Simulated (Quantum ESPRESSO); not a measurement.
BaO:

```
CELL_PARAMETERS angstrom
0.00000 2.75000 2.75000
2.75000 0.00000 2.75000
2.75000 2.75000 0.00000
ATOMIC_POSITIONS crystal
Ba 0.00000 0.00000 0.00000
O 0.50000 0.50000 0.50000
```

Program: Quantum ESPRESSO 7.5. Alike in all runs: task dielectric tensor; no spin polarisation; cell as given; k mesh 6 × 6 × 6, shifted; cutoff (eV) 1143; smearing fermi-dirac 0.05 eV.

Q: Order these runs on this cell by their pressure, lowest first.
A. level LDA; potentials or basis PseudoDojo 0.4.1 SR LDA standard; form of the LDA correlation PW92
B. level PBEsol; potentials or basis PseudoDojo 0.4.1 SR PBEsol standard
C. level BLYP; potentials or basis PseudoDojo 0.4.1 SR PBE standard

A: A (-2.1 GPa), B (0.3 GPa), C (7.2 GPa).

Caveats: this release of the barium file is off; the potentials were made for another functional, which shifts forces and pressure (some runs); the cell is more than 3 GPa from zero pressure, which shifts response properties (some runs).

Runs at the PBE level aren't shown here.

Time and hardware: 3 timed runs behind this (inputs of 2 atoms) took 2.5 to 3.7 min of wall time each, on one thread of AMD EPYC 7R43 (Zen 3). The hosts were shared with other jobs.
